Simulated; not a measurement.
CaCl2 (Fm-3m) from a database of computed structures, relaxed with r2SCAN: the symmetry is Fm-3m (No. 225, cubic); conventional cell a = 6.701 Å, 25.07 Å³ an atom. Around Ca lie 8 Cl at 2.90 Å; around Cl lie 4 Ca at 2.90 Å. One-shot G0W0@r2SCAN in a plane-wave code on a 4×4×4 mesh (contour deformation, no spin-orbit coupling), from an r2SCAN gap of 5.365 eV over the mesh points (the G0W0 gap is direct on the mesh); the number N of bands summed and the screening cutoff rise together. The values are computed, spin-unpolarised, and not measurements.

```csv
N,cutoff (eV),1000/N,G0W0 gap (eV)
134,80,7.463,7.818
294,140,3.401,7.987
```

Task: Lay a straight line in 1000/N through these rows.

Result: The slope is -0.0416 eV per unit of 1000/N and the intercept 8.128 eV.

Task: Predict the gap at N = 531 (210 eV).

Result: 8.128 + (-0.0416) × 1.883 = 8.050 eV; the run gives 8.099 eV, +0.049 eV from the line.

Task: With that run's result added, what limit do the last two rows suggest?

Result: Their slope is (8.099 − 7.987)/(1.883 − 3.401) = -0.0738, which meets 1/N = 0 at 8.24 eV, against 8.128 eV from the first line. The slope steepens, so 1/N isn't yet asymptotic and the true limit probably lies higher still; the k mesh isn't extrapolated.

Timing: 3 timed runs behind this (inputs of 3 atoms) took 13 s to 3.4 min of wall time each, on 2 threads of Arm Neoverse V2. Launch command: `dft run input.yaml --threads 2 --pin off --max-ram 3686MiB --backend cpu --events-out ev --progress --plain --runs-dir out`. The hosts were shared with other jobs. The program was a development build.
